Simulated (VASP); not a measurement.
Runs of VASP 6.6.1 on Cu3N. The cell holds a slab with vacuum, 12 atoms: a = 3.814 Å, b = 3.814 Å, c = 24.535 Å, α = 90.00°, β = 90.00°, γ = 90.00°. 

```tsv
task	level	cell	smearing	atoms held fixed (from 0)	gap on the mesh (eV)	largest force (eV/Å)	work function (eV)
relaxation of the atoms	PBE+dDsC	atoms relaxed from: the (1 0 0) slab of Cu3N, cut from the database cell, not relaxed	gaussian 0.05 eV	[0, 1, 2, 9, 3]	none	-	-
single point	PBE	the (1 0 0) slab of Cu3N, cut from the database cell, not relaxed	fermi-dirac 0.05 eV	-	none	0.37	(a)
relaxation of the atoms	PBE	atoms relaxed from: the (1 0 0) slab of Cu3N, cut from the database cell, not relaxed	gaussian 0.05 eV	[0, 1, 2, 9, 3]	none	-	-
work function	PBE	the (1 0 0) slab of Cu3N, cut from the database cell, not relaxed	gaussian 0.05 eV	-	none	0.38	5.00
```

Alike in all rows: potentials or basis VASP PAW PBE potentials, release 64 (Cu, N); no spin polarisation; k mesh 7 × 7 × 1; cutoff (eV) 520.

Fill in the values left out.

(a) 4.98.

Caveats: the run has no spin polarisation.

A gap of «none» marks a metal or a gap under the smearing width.

Cost: 4 timed runs behind this needed 6.8 to 47 min of wall time each, on one MPI rank of AMD EPYC 9R45 (Zen 5). Among them: PBE single point, 9.3 min; PBE relaxation, 47 min. Launch command: `mpirun -np 1 vasp_std > vasp.out`. The times give a sense of scale, and aren't a controlled comparison. The hosts were shared with other jobs, which can slow a run.
